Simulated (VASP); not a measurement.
**LiBr in VASP 6.6.1, single-point calculation**

INCAR

```
MAGMOM = 1
ISPIN = 2
SIGMA = 0.02
ENCUT = 520
LWAVE = .FALSE.
ISIF = 2
PREC = Accurate
NELM = 74
IBRION = -1
NSW = 0
NBANDS = 12
LREAL = .FALSE.
GGA = PE
ISMEAR = -1
LASPH = .TRUE.
LCHARG = .FALSE.
EDIFF = 1E-7
```

KPOINTS

```
KPOINTS created by Atomic Simulation Environment
0
Gamma
8 8 8
0 0 0
```

POSCAR

```
Li Br
 1.0000000000000000
     0.0000000000000000    2.7395485815746743    2.7395485815746743
     2.7395485815746743    0.0000000000000000    2.7395485815746743
     2.7395485815746743    2.7395485815746743    0.0000000000000000
 Li  Br
   1   1
Cartesian
  0.0000000000000000 -0.0000000000000000  0.0000000000000000
  2.7395485815746743  2.7395485815746743  2.7395485815746743
```

The recommended PBE PAW datasets give the neutral cell 10 valence electrons.

Command

```
mpirun -np 1 vasp_std
```

Standard output (part)

```
POSCAR found type information on POSCAR LiBr
 POSCAR found :  2 types and       2 ions
|     EEEEEEE  RRRRRR   RRRRRR   OOOOOOO  RRRRRR      ###     ###     ###     |
|     E        R     R  R     R  O     O  R     R     ###     ###     ###     |
|     E        R     R  R     R  O     O  R     R     ###     ###     ###     |
|     EEEEE    RRRRRR   RRRRRR   O     O  RRRRRR       #       #       #      |
|     E        R    R   R    R   O     O  R    R      ###     ###     ###     |
|     EEEEEEE  R     R  R     R  OOOOOOO  R     R     ###     ###     ###     |
|     ERROR: You have set 1 value(s) for MAGMOM; however for                  |
|     spin-polarized calculations (ISPIN=2), MAGMOM has to be a list of       |
|     NIONS values. NIONS=2 in your calculation.                              |
|       ---->  I REFUSE TO CONTINUE WITH THIS SICK JOB ... BYE!!! <----       |
```

VASP stopped before the first electronic step.

The fault: too few starting moments.

The run took about 0.8 s on one core of a shared host (Intel Xeon Platinum 8488C).
